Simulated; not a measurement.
Input, command and steps of a relaxation.

```yaml
crystal:
  lattice:
    - [3.3931114695, 0.0, 0.0]
    - [0.0, 3.3931114695, 0.0]
    - [0.0, 0.0, 6.139291697]
  atoms:
    - { symbol: In, position: [0.5, 0.5, 0.2683819969] }
    - { symbol: In, position: [0.5, 0.5, 0.7316180031] }
    - { symbol: Au, position: [0.0, 0.0, 0.0] }
basis:
  ecutwfc: 500
kpoints:
  mp_grid: { grid: [12, 12, 8] }
hamiltonian:
  xc: r2scan
scf:
  occupations: { method: gaussian, width: 0.1 }
output:
  forces: true
  stress: true
  eigenvalues: true
  write_density: true
  write_potential: true
  elf: true
  volumetric_format: npy
relax:
  adjacent_minimum: "off"
  f_tol: 0.01
  max_steps: 60
  cell: { stress_tol: 0.1 }
```

```bash
dft run input.yaml --threads 1 --pin off --max-ram 2560MiB --backend cpu --events-out ev --progress --plain --runs-dir out
```

Method: DFT r2SCAN, scalar-relativistic, plane waves, PAW.

Of 6 frames 5 are shown, positions in Å and forces in eV/Å; the SCF threshold varies from step to step. Steps run on the plane waves of an earlier cell, with a Pulay correction in the pressure. The basis is chosen afresh for the last frame, the zero of the energies, and at times for earlier ones too; energy and pressure can step there, also at an unchanged geometry. Where two frames share a geometry here, they differ by under 2 meV/atom and 0.3 GPa.

```xyz
3
Lattice="3.3931 0.0000 0.0000 0.0000 3.3931 0.0000 0.0000 0.0000 6.1393" Properties=species:S:1:pos:R:3:forces:R:3 pbc="T T T" step=1 free_energy_over_end_meV_per_atom=10.97 pressure_GPa=-0.05
In    1.6966    1.6966    1.6477    0.0000    0.0000    0.0777
In    1.6966    1.6966    4.4916    0.0000    0.0000   -0.0777
Au    0.0000    0.0000    0.0000    0.0000    0.0000    0.0000
3
Lattice="3.3239 0.0000 0.0000 0.0000 3.3239 0.0000 0.0000 0.0000 6.3169" Properties=species:S:1:pos:R:3:forces:R:3 pbc="T T T" step=2 free_energy_over_end_meV_per_atom=0.89 pressure_GPa=-0.09
In    1.6619    1.6619    1.7293    0.0000    0.0000   -0.0101
In    1.6619    1.6619    4.5876    0.0000    0.0000    0.0101
Au    0.0000    0.0000    0.0000    0.0000    0.0000    0.0000
3
Lattice="3.2992 0.0000 0.0000 0.0000 3.2992 0.0000 0.0000 0.0000 6.3777" Properties=species:S:1:pos:R:3:forces:R:3 pbc="T T T" step=3 free_energy_over_end_meV_per_atom=0.26 pressure_GPa=0.16
In    1.6496    1.6496    1.7485    0.0000    0.0000    0.0883
In    1.6496    1.6496    4.6292    0.0000    0.0000   -0.0883
Au    0.0000    0.0000    0.0000    0.0000    0.0000    0.0000
3
Lattice="3.2890 0.0000 0.0000 0.0000 3.2890 0.0000 0.0000 0.0000 6.3995" Properties=species:S:1:pos:R:3:forces:R:3 pbc="T T T" step=4 free_energy_over_end_meV_per_atom=0.01 pressure_GPa=0.04
In    1.6445    1.6445    1.7684    0.0000    0.0000   -0.0293
In    1.6445    1.6445    4.6311    0.0000    0.0000    0.0293
Au    0.0000    0.0000    0.0000    0.0000    0.0000    0.0000
3
Lattice="3.2917 0.0000 0.0000 0.0000 3.2917 0.0000 0.0000 0.0000 6.3994" Properties=species:S:1:pos:R:3:forces:R:3 pbc="T T T" step=6 free_energy_over_end_meV_per_atom=0.00 pressure_GPa=0.00
In    1.6458    1.6458    1.7650    0.0000    0.0000    0.0007
In    1.6458    1.6458    4.6344    0.0000    0.0000   -0.0007
Au    0.0000    0.0000    0.0000    0.0000    0.0000    0.0000
```

It took 4.3 min on 1 thread of Arm Neoverse V1, with other jobs on the host, peak memory 0.67 GiB.

Spin–orbit coupling is left out, which can shift energies with elements as heavy as these.